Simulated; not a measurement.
The cell is COD entry 4318188, as deposited and not checked against the literature; nothing was relaxed.

Ag2O: DFT, PBE, PAW with the program's default frozen-core files, scalar-relativistic.

```yaml
crystal:
  lattice:
    - [4.73061, 0.0, 0.0]
    - [0.0, 4.73061, 0.0]
    - [0.0, 0.0, 4.73061]
  atoms:
    - { symbol: Ag, position: [0.75, 0.75, 0.75] }
    - { symbol: Ag, position: [0.75, 0.25, 0.25] }
    - { symbol: Ag, position: [0.25, 0.25, 0.75] }
    - { symbol: Ag, position: [0.25, 0.75, 0.25] }
    - { symbol: O, position: [0.0, 0.0, 0.0] }
    - { symbol: O, position: [0.5, 0.5, 0.5] }
kpoints:
  mp_grid: { grid: [5, 5, 5] }
  band_path:
    path:
      - [0.0, 0.0, 0.0]
      - [0.0, 0.5, 0.0]
      - [0.5, 0.5, 0.0]
      - [0.0, 0.0, 0.0]
      - [0.5, 0.5, 0.5]
      - [0.0, 0.5, 0.0]
      - [0.5, 0.5, 0.5]
      - [0.5, 0.5, 0.0]
    npoints: 8
scf:
  occupations: { method: fermi_dirac, width: 0.02 }
hamiltonian:
  xc: pbe
  pseudopotentials: { kind: paw }
output:
  forces: true
  stress: true
  eigenvalues: true
  efg: { contact_densities: true }
  populations: true
  bader: true
  dos: { projected: true, de: 0.2, e_range: [-14, 8] }
```

Output:

```
Ag: output.efg is read without spin–orbit coupling, which moves field gradients at and beside such atoms by some per cent and up to a factor of two; PAW files take it under magnetization.noncollinear and magnetization.spin_orbit
Engine: dft
Pseudopotentials: kind: paw
Pseudopotential: Ag, paw, valence charge 19, recommended cutoff 420 eV (normal)
Pseudopotential: O, paw, valence charge 6, recommended cutoff 420 eV (normal)
Functional definition: PBE
  parameter kappa = 0.804
  parameter beta = 0.06672455060314922
  exchange = pbe_x(kappa = kappa, mu = beta*pi^2/3)
  correlation = pbe_c(beta = beta)
Crystal: 6 atoms, lattice volume = 105.865 Å³
Basis set: ecut = 420 eV, 2103 PW (Γ), exchange–correlation on 64×64×64 points (8 copies of the dense FFT grid, shifted against one another)
Bands: 53, of which v1, the nominal top of the filled ones, is band 44 counted from 1 (43 counted from 0)
Symmetry: 48 space group operations
Space group: Pn-3m (ITA 224), of the structure as read, at distance tolerance 4.7e-5 Å
k-points: 10 of 125
Non-local potential: Ag, projectors of the file, l = 0: 3, l = 1: 2, l = 2: 2, l = 3: 1
Non-local potential: O, projectors of the file, l = 0: 2, l = 1: 2, l = 2: 1
PAW form: soft (Blöchl's): semilocal exchange-correlation on the pseudo side does not see the compensation charge
PAW one-centre angular grid: Ag, 590 points (default); XC on 64 Gauss nodes
PAW one-centre angular grid: O, 110 points (default); XC on 64 Gauss nodes
Initial density: superposition of atomic densities (neutral atoms: chi_scale 0, normalization atom), corrected by the library's trained network
Initial wavefunctions: pseudopotential atomic-orbital guess
Functional: x = pbe(κ = 0.804, μ = 0.2195149727645171), c = pbe(β = 0.06672455060314922)
SCF iter   1: F=—  HF=-31492.618192 eV  |F-HF|=—  |Δ(HF+E_count)|=         —  Δρ=3.38e-3  dr2=1.58e-2  ethr=1.77e-3  ⟨swp⟩=5.6  Hψ=1661  notcnv=0  defer=2
preconditioner: auto → Resta (q_TF=auto, 2.646 Å⁻¹)  ε∞=8.0  [insulator: Δε(μ)=0.462 eV  Ē_g=10.177 eV  σ=0.020 eV  W_gap=0.63  n_scr=26 (ndim 8)  ℏωp=27.0 eV  f_vac=0.036  D(μ)=0.59/eV (n_scr^D=0)  ε∞_Penn≈8.0]
SCF iter   2: F=—  HF=-31492.618715 eV  |F-HF|=—  |Δ(HF+E_count)|=   5.23e-4  Δρ=1.31e-3  dr2=1.62e-3  ethr=1.79e-5  ⟨swp⟩=2.3  Hψ=946  notcnv=0  defer=28
SCF iter   3: F=—  HF=-31492.618555 eV  |F-HF|=—  |Δ(HF+E_count)|=   1.60e-4  Δρ=5.76e-4  dr2=6.18e-4  ethr=1.84e-6  ⟨swp⟩=2.4  Hψ=661  notcnv=0  defer=28
SCF iter   4: F=—  HF=-31492.618506 eV  |F-HF|=—  |Δ(HF+E_count)|=   4.89e-5  Δρ=2.20e-4  dr2=4.54e-5  ethr=7.02e-7  ⟨swp⟩=2.1  Hψ=766  notcnv=0  defer=28
SCF iter   5: F=—  HF=-31492.618335 eV  |F-HF|=—  |Δ(HF+E_count)|=   1.71e-4  Δρ=8.82e-5  dr2=4.87e-6  ethr=5.16e-8  ⟨swp⟩=2.0  Hψ=782  notcnv=0  defer=28
SCF iter   6: F=—  HF=-31492.618338 eV  |F-HF|=—  |Δ(HF+E_count)|=   2.91e-6  Δρ=1.79e-5  dr2=1.91e-7  ethr=5.53e-9  ⟨swp⟩=2.0  Hψ=763  notcnv=0  defer=28
SCF iter   7: F=-31492.618338 eV  HF=-31492.618338 eV  |F-HF|=1.06e-8  |Δ(HF+E_count)|=   1.07e-7  Δρ=5.90e-6  dr2=2.14e-8  ethr=1.14e-10  ⟨swp⟩=8.6  Hψ=2005  notcnv=0
SCF 1 converged in 7 iterations: F = -31492.618338 eV  dr2 = 2.14e-8
  greatest PAW one-centre occupation: 1.000 electrons in one spin orbital (limit 2), on the Ag atom at site 2 (counted from 0), in its partial waves of l = 0
NSCF: frozen V_eff on 57 k-points
SCF converged after 7 iterations
Free energy (F): -31492.618338 eV
Harris-Foulkes:  -31492.618338 eV  (|F-HF|=1.06e-8)
Internal energy: -31492.617622 eV  (E = F + TS)
E sigma→0 (E₀):  -31492.617980 eV
Entropy (-TS):   -0.000716 eV (-0.119 meV/atom)
Fermi energy:    10.848306 eV
--- Per-component energies (eV) ---
  E_band       = -1339.129870
  E_kinetic    = 2456.093632
  E_local      = -11686.040980  (includes V_loc(G=0)·N_el)
  E_nonlocal   = 422.232288
  E_hartree    = 5155.059101
  E_xc         = -881.729361
  E_vxc        = -1120.589469  (∫ρ·V_xc dr)
  E_paw        = -15926.658216  (= ΣΔE_a)
  E_vpaw       = -1720.941110  (= ΣTr[D̂ρ^β])
  E_aug_tail   = 0.006192  (compensation charges beyond the density's cutoff)
  E_ewald      = -11031.580278
  E_smearing   = -0.000716  (= −TS)
  E_closure    = -0.000000  (closes the sum)
  Σ components = -31492.618338   (vs F -31492.618338, Δ=0.00e0)
--- Forces (eV/Å), atoms counted from 1 ---
  atom   1  Ag     0.00000000     0.00000000     0.00000000
  atom   2  Ag     0.00000000    -0.00000000    -0.00000000
  atom   3  Ag     0.00000000    -0.00000000    -0.00000000
  atom   4  Ag     0.00000000     0.00000000    -0.00000000
  atom   5  O      0.00000000     0.00000000    -0.00000000
  atom   6  O      0.00000000    -0.00000000    -0.00000000
  max |Σ_I F_I| component: 4.63e-18 eV/Å
--- Stress (GPa, compression-positive) ---
        4.134081       0.000000       0.000000
        0.000000       4.134081       0.000000
        0.000000       0.000000       4.134081
  P = ⅓ Tr σ = 4.1341 GPa (41.341 kbar)
--- PAW observables at the nuclei: V_zz in 10²¹ V/m², potentials from the cell's mean, atoms counted from 1 ---
  atom   1  Ag V_zz =   -15.537188   η = 0.0000   by run symmetry: allowed
            electrostatic potential = -7477.112954 V   contact ρ = 948405.458070 e/Å³
  atom   2  Ag V_zz =   -15.537188   η = 0.0000   by run symmetry: allowed
            electrostatic potential = -7477.112954 V   contact ρ = 948405.458070 e/Å³
  atom   3  Ag V_zz =   -15.537188   η = 0.0000   by run symmetry: allowed
            electrostatic potential = -7477.112954 V   contact ρ = 948405.458070 e/Å³
  atom   4  Ag V_zz =   -15.537188   η = 0.0000   by run symmetry: allowed
            electrostatic potential = -7477.112954 V   contact ρ = 948405.458070 e/Å³
  atom   5  O  V_zz =    -0.000000   η = 0.0000   by run symmetry: forbidden
            electrostatic potential = -624.967034 V   contact ρ = 2157.084140 e/Å³
  atom   6  O  V_zz =    -0.000000   η = 0.0000   by run symmetry: forbidden
            electrostatic potential = -624.967034 V   contact ρ = 2157.084140 e/Å³
--- Band table (eV; the first three rows and the last of 10) ---
  k-point 0: bands = ["-80.1908", "-80.1885", "-80.1885", "-80.1885", "-43.7870", "-43.7600", "-43.7600", "-43.7600", "-43.6598", "-43.6598", "-43.6454", "-43.6454", "-43.6454", "-43.6387", "-43.6387", "-43.6387", "-8.0570", "-7.3539", "3.9776", "3.9776", "3.9776", "6.2071", "6.5543", "6.5543", "6.7644", "6.7644", "6.7644", "7.1194", "7.1194", "7.1194", "7.6635", "7.6635", "7.8307", "7.8307", "7.8307", "8.0290", "8.0290", "8.0290", "8.2023", "8.2023", "8.2023", "10.8208", "10.8208", "10.8208", "10.8391", "12.8523", "12.8523", "18.0703", "18.0703", "18.0703", "19.4018", "19.5103", "19.5103"]
  k-point 1: bands = ["-80.1906", "-80.1887", "-80.1885", "-80.1885", "-43.7844", "-43.7626", "-43.7599", "-43.7599", "-43.6584", "-43.6578", "-43.6468", "-43.6450", "-43.6450", "-43.6407", "-43.6392", "-43.6392", "-7.9932", "-7.4248", "4.1097", "4.1097", "4.1648", "6.2118", "6.2279", "6.2279", "6.4061", "6.6573", "6.8142", "7.0356", "7.2428", "7.2428", "7.6987", "7.7333", "7.7651", "7.9027", "7.9027", "7.9156", "8.0258", "8.1337", "8.1337", "8.4504", "8.4504", "9.8812", "10.6997", "10.6997", "11.2971", "13.3846", "13.5344", "17.4946", "17.9561", "17.9561", "18.3785", "19.0685", "19.0685"]
  k-point 2: bands = ["-80.1900", "-80.1893", "-80.1885", "-80.1885", "-43.7777", "-43.7693", "-43.7598", "-43.7598", "-43.6548", "-43.6526", "-43.6504", "-43.6461", "-43.6440", "-43.6440", "-43.6403", "-43.6403", "-7.8232", "-7.6063", "4.4223", "4.4223", "4.6891", "5.4441", "5.5656", "5.5656", "6.8067", "6.9039", "6.9592", "7.1524", "7.4239", "7.4488", "7.4488", "7.4822", "7.7662", "7.7662", "7.7922", "7.9111", "7.9462", "8.0883", "8.0883", "8.6382", "9.0903", "9.0903", "10.4213", "10.4213", "12.3298", "13.3789", "14.7153", "16.4807", "17.7708", "17.7708", "18.3596", "18.5378", "18.5378"]
  k-point 9: bands = ["-80.1893", "-80.1891", "-80.1890", "-80.1890", "-43.7861", "-43.7618", "-43.7600", "-43.7600", "-43.6573", "-43.6573", "-43.6563", "-43.6409", "-43.6409", "-43.6400", "-43.6395", "-43.6395", "-7.9626", "-7.4319", "4.1645", "4.1645", "4.2543", "6.1545", "6.2857", "6.2857", "6.7102", "6.7102", "6.7396", "7.2609", "7.2609", "7.3027", "7.3027", "7.3574", "7.7992", "7.7992", "7.8125", "8.0481", "8.0681", "8.0681", "8.1956", "8.1956", "9.2679", "9.7825", "10.0372", "10.0372", "13.2872", "13.6611", "13.6611", "15.0483", "15.6886", "15.6886", "17.6490", "17.8270", "22.9444"]
--- Löwdin populations: 6 sites ---
  site symbol       q [e]
     0     Ag     18.4726
     1     Ag     18.4726
     2     Ag     18.4726
     3     Ag     18.4726
     4      O      6.9078
     5      O      6.9078
  spilling = 0.003340 (of n_electrons = 88.000000)
--- Bader charges: 6 sites ---
  site symbol  charge [e]  shift [e]
     0     Ag      0.4773     0.0006
     1     Ag      0.4773     0.0006
     2     Ag      0.4773     0.0006
     3     Ag      0.4773     0.0006
     4      O     -0.9545     0.0012
     5      O     -0.9545     0.0012
  estimated error of the sums over rays = 5.0e-4 e
```

populations.tsv:

```
# site	symbol	l	j	q
# orbitals = lowdin
# n_electrons = 88.000000
# spilling = 0.003340
0	Ag	0_4S	-	1.994773
0	Ag	0_5S	-	0.749961
0	Ag	1_4P	-	5.997343
0	Ag	2_4D	-	9.730525
1	Ag	0_4S	-	1.994773
1	Ag	0_5S	-	0.749961
1	Ag	1_4P	-	5.997343
1	Ag	2_4D	-	9.730525
2	Ag	0_4S	-	1.994773
2	Ag	0_5S	-	0.749961
2	Ag	1_4P	-	5.997343
2	Ag	2_4D	-	9.730525
3	Ag	0_4S	-	1.994773
3	Ag	0_5S	-	0.749961
3	Ag	1_4P	-	5.997343
3	Ag	2_4D	-	9.730525
4	O	0_2S	-	1.811164
4	O	1_2P	-	5.096652
5	O	0_2S	-	1.811164
5	O	1_2P	-	5.096652
```

bader_charges.tsv:

```
# site	symbol	x_ang	y_ang	z_ang	partial_charge_e	electrons	volume_ang3	relative_density_drop	shared_charge_e	partial_wave_shift_e
# quadrature_error_electrons = 5.0e-4
0	Ag	3.5480	3.5480	3.5480	0.47726	46.52274	20.96	-	0.47726	0.00061
1	Ag	3.5480	1.1827	1.1827	0.47726	46.52274	20.96	-	0.47726	0.00061
2	Ag	1.1827	1.1827	3.5480	0.47726	46.52274	20.96	-	0.47726	0.00061
3	Ag	1.1827	3.5480	1.1827	0.47726	46.52274	20.96	-	0.47726	0.00061
4	O	0.0000	0.0000	0.0000	-0.95452	8.95452	11.01	-	-0.95452	0.00123
5	O	2.3653	2.3653	2.3653	-0.95452	8.95452	11.01	-	-0.95452	0.00123
```

Time and hardware: the run behind this (6 atoms in its input) took 18 s of wall time on 2 threads (processor not recorded). The program was a development build.
